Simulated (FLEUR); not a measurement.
## Cr under changes of volume

One of the cells (14.066 Å³/atom); the others are scaled copies at fixed shape and fractional positions:

```
Cr
1.0
     2.71400    0.00000    0.00000
    -1.35700    2.35039    0.00000
     0.00000    0.00000    4.41000
Cr
2
Cartesian
  1.3570 0.7835 3.3075
  0.0000 1.5669 1.1025
```

This isn't the form of Cr at room conditions, which is bcc.

```yaml
Program: FLEUR MaX-R8.1 (later development tree)
Functional: r2SCAN
Potentials_or_basis: all-electron
Basis: FLAPW
Kmax: 4.26 1/bohr
k_mesh: 11 × 11 × 6
Occupations: fermi-dirac, width 0.05 eV
Spin: collinear spin, ferromagnetic start
Starting_moments: "[3.0, 3.0] μB"
```

```csv
volume (Å³/atom),energy over the lowest point (meV/atom),moment (μB per cell)
13.222,0.00,3.29
13.503,23.64,3.74
14.066,70.09,4.10
14.628,129.82,4.28
14.910,?,?
```

What does the run at 14.910 Å³/atom give?

Energy over the lowest point 163.31 meV/atom; moment 4.39 μB per cell.

Worked out: A Birch-Murnaghan fit of order 2 (a polynomial in V^(-2/3)) to the other rows has no minimum within the range. It gives 161.12 meV/atom at 14.910 Å³/atom, against the run's 163.31. A parabola through the other rows of the moment, of slope -0.37 μB per Å³/atom there, extrapolates to 4.21 μB, against the run's 4.39.

Energies are extrapolated to zero smearing.

Caveats: the meta-GGA is that of a development version, with a GGA for the radial functions and cores and without core tails.

Cost: 5 timed runs behind this (r2SCAN equation of state; inputs of 2 atoms) needed 85 s to 2.1 min of wall time each (median 93 s), on one thread of Arm Neoverse V2. Launch command: `inpgen -f crystal.txt -profile fastHighL; fleur_MPI`. The hosts were shared, so the times are rough.
